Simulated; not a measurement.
Crystal: LaS.

```
La S
1.0
     0.00000    2.92700    2.92700
     2.92700    0.00000    2.92700
     2.92700    2.92700    0.00000
La S
1 1
Direct
  0.00000 0.00000 0.00000
  0.50000 0.50000 0.50000
```

Base run:

- Program: an electronic-structure code
- Functional: PBEsol
- Potentials or basis: all-electron LAPW, scalar-relativistic
- Cutoff: 168 eV
- Density cutoff: 673 eV
- Basis error allowed: 0.001 eV/atom
- k mesh: 8 × 8 × 8
- Occupations: fermi-dirac, width 0.05 eV
- Spin: no spin polarisation
- Hubbard terms: La f U = 4 eV

Its results: pressure -1.0 GPa.

Task: After a change of settings the same cell gave: pressure -2.0 GPa. Which change was it?
A. potentials or basis from all-electron LAPW, scalar-relativistic to all-electron LAPW, non-relativistic; hubbard terms from La f U = 4 eV to none
B. functional from PBEsol to LDA; hubbard terms from La f U = 4 eV to none
C. hubbard terms from La f U = 4 eV to none
D. hubbard terms from La f U = 4 eV to La f U = 6 eV

Result: C.

Caveats: U is the effective U less J, on atomic orbitals that reach past the spheres (some runs); U without spin polarisation on a metal has little footing (some runs).

Not every run made on this cell is shown here.

Timing: 10 timed runs behind this (inputs of 2 atoms) took 2.2 to 7.3 s of wall time each (median 4.9 s), on 2 threads of various AMD EPYC and Arm Neoverse processors. Of these: PBEsol single point, 3.5 s; LDA band structure, 4.9 s. The times give a sense of scale, and aren't a controlled comparison. The hosts were shared with other jobs. The program was a development build.
